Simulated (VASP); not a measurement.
## TiS: single point with PBEsol

Crystal: TiS.

```xyz
2
Lattice="3.2672 0.0000 0.0000 -1.6336 2.8295 0.0000 0.0000 0.0000 3.2171" Properties=species:S:1:pos:R:3 pbc="T T T"
Ti    1.6336    0.9432    0.0000
S     0.0000    0.0000    1.6085
```

The cell comes from a database or a generator and needn't be the stable form of this composition.

- Program: VASP 6.6.1
- Task: single point
- Functional: PBEsol
- Potentials or basis: VASP PAW PBE potentials, release 54 (Ti_sv, S)
- Cutoff: 520 eV
- k mesh: 9 × 9 × 8
- Occupations: gaussian, width 0.1 eV
- Spin: no spin polarisation
- Further INCAR settings: ALGO = Fast; EDIFF = 1e-06

* Pressure: -5.2 GPa
* Band gap on the k mesh: none (metal or under the smearing width)

Stress tensor (GPa, compression positive):
```
-4.98  0.00  0.00
 0.00 -4.98  0.00
 0.00  0.00 -5.77
```

Levels at points of the mesh, in eV from the Fermi level:
```tsv
k point	band 5	band 6	band 7	band 8	band 9	band 10	band 11	band 12	band 13
(0.00, 0.00, 0.00)	-15.72	-3.14	-3.14	-2.71	-2.15	1.29	1.29	2.63	3.51
(0.00, 0.00, 0.50)	-14.29	-7.91	-2.60	-2.60	-0.05	-0.05	1.75	1.86	1.86
```

Wall time 19 s on 1 thread of Intel(R) Xeon(R) 6975P-C (Granite Rapids), on a shared host, peak memory 0.14 GiB.

Caveat: the PAW data sets were made with another functional, which shifts forces and pressure a little.
